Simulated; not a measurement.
A first try at densities of the highest filled and lowest empty bands of Se, space group P3_121, using the DFT code, driven from Python.

Script `partial_se.py`:
```python
"""Densities of the top valence and bottom conduction bands of Se."""

import itertools

import dft as az
import numpy as np

se = (
    az.Lattice.from_parameters(4.3662, 4.3662, 4.9536, alpha=90.0, beta=90.0, gamma=120.0)
    .atom("Se", (0.2254, 0.0, 1 / 3))
    .atom("Se", (0.0, 0.2254, 2 / 3))
    .atom("Se", (0.7746, 0.7746, 0.0))
)

calc = (
    se
    .functional("PBE")
    .pseudopotentials("paw")
    .basis(470)
    .kpoints(6, 6, 4)
    .occupations("fixed")
    .band_densities([("v1", "v1"), ("c1", "c1")])
)
session = calc.session()
planned = session.plan(threads=1)
result = planned.execute()
summary = result.report
# share of each window within a sphere about each atom, summed on the grid
cell = np.asarray(result.lattice.cell_ang)
for names, window in zip([("v1", "v1"), ("c1", "c1")], result.band_densities().windows):
    density = window.outcome.density
    rho = density.channels[0].density_e_per_ang3
    axes = density.fft_grid_basis @ cell
    points = np.stack(np.meshgrid(*(np.arange(n) / n for n in rho.shape), indexing="ij"), axis=-1)
    print("bands", names, "electrons", np.round(window.outcome.n_electrons, 3), "peak", round(float(rho.max()), 3), "e/A^3")
    for index, site in enumerate(result.lattice.sites):
        offset = points - np.asarray(site.position_ang) @ np.linalg.inv(axes)
        offset -= np.round(offset)
        distance = np.min([np.linalg.norm((offset + image) @ axes, axis=-1) for image in itertools.product((-1, 0, 1), repeat=3)], axis=0)
        print(f"   {index} {site.symbol:2s} {100 * rho[distance < 1.2].sum() / rho.sum():5.1f} % within 1.2 A")
```

```console
$ python partial_se.py
Traceback (most recent call last):
  File "partial_se.py", line 17, in <module>
    .functional("PBE")
     ^^^^^^^^^^
AttributeError: 'Crystal' object has no attribute 'functional'
```

Why does it end like this?

The fault: settings are called on the crystal, without .calculation(). The change:

Script `partial_se.py`:
```python
"""Densities of the top valence and bottom conduction bands of Se."""

import itertools

import dft as az
import numpy as np

se = (
    az.Lattice.from_parameters(4.3662, 4.3662, 4.9536, alpha=90.0, beta=90.0, gamma=120.0)
    .atom("Se", (0.2254, 0.0, 1 / 3))
    .atom("Se", (0.0, 0.2254, 2 / 3))
    .atom("Se", (0.7746, 0.7746, 0.0))
)

calc = (
    se.calculation()
    .functional("PBE")
    .pseudopotentials("paw")
    .basis(470)
    .kpoints(6, 6, 4)
    .occupations("fixed")
    .band_densities([("v1", "v1"), ("c1", "c1")])
)
session = calc.session()
planned = session.plan(threads=1)
result = planned.execute()
summary = result.report
# share of each window within a sphere about each atom, summed on the grid
cell = np.asarray(result.lattice.cell_ang)
for names, window in zip([("v1", "v1"), ("c1", "c1")], result.band_densities().windows):
    density = window.outcome.density
    rho = density.channels[0].density_e_per_ang3
    axes = density.fft_grid_basis @ cell
    points = np.stack(np.meshgrid(*(np.arange(n) / n for n in rho.shape), indexing="ij"), axis=-1)
    print("bands", names, "electrons", np.round(window.outcome.n_electrons, 3), "peak", round(float(rho.max()), 3), "e/A^3")
    for index, site in enumerate(result.lattice.sites):
        offset = points - np.asarray(site.position_ang) @ np.linalg.inv(axes)
        offset -= np.round(offset)
        distance = np.min([np.linalg.norm((offset + image) @ axes, axis=-1) for image in itertools.product((-1, 0, 1), repeat=3)], axis=0)
        print(f"   {index} {site.symbol:2s} {100 * rho[distance < 1.2].sum() / rho.sum():5.1f} % within 1.2 A")
```

The mended script runs so:

```console
$ python partial_se.py
bands ('v1', 'v1') electrons [2.] peak 0.183 e/A^3
   0 Se  21.7 % within 1.2 A
   1 Se  21.7 % within 1.2 A
   2 Se  21.7 % within 1.2 A
bands ('c1', 'c1') electrons [2.] peak 0.243 e/A^3
   0 Se  20.9 % within 1.2 A
   1 Se  20.9 % within 1.2 A
   2 Se  20.9 % within 1.2 A
```

The windows are summed over all k-points with every state counted as full, the empty ones too; where a window cuts a degenerate level its bands share the weight. Values near the nuclei depend on the potentials. Spheres that overlap count density twice, so shares are no populations. Wall time of the script: 6.4 s on 1 thread of Arm Neoverse V1, with other jobs on the host, peak memory 0.38 GiB.
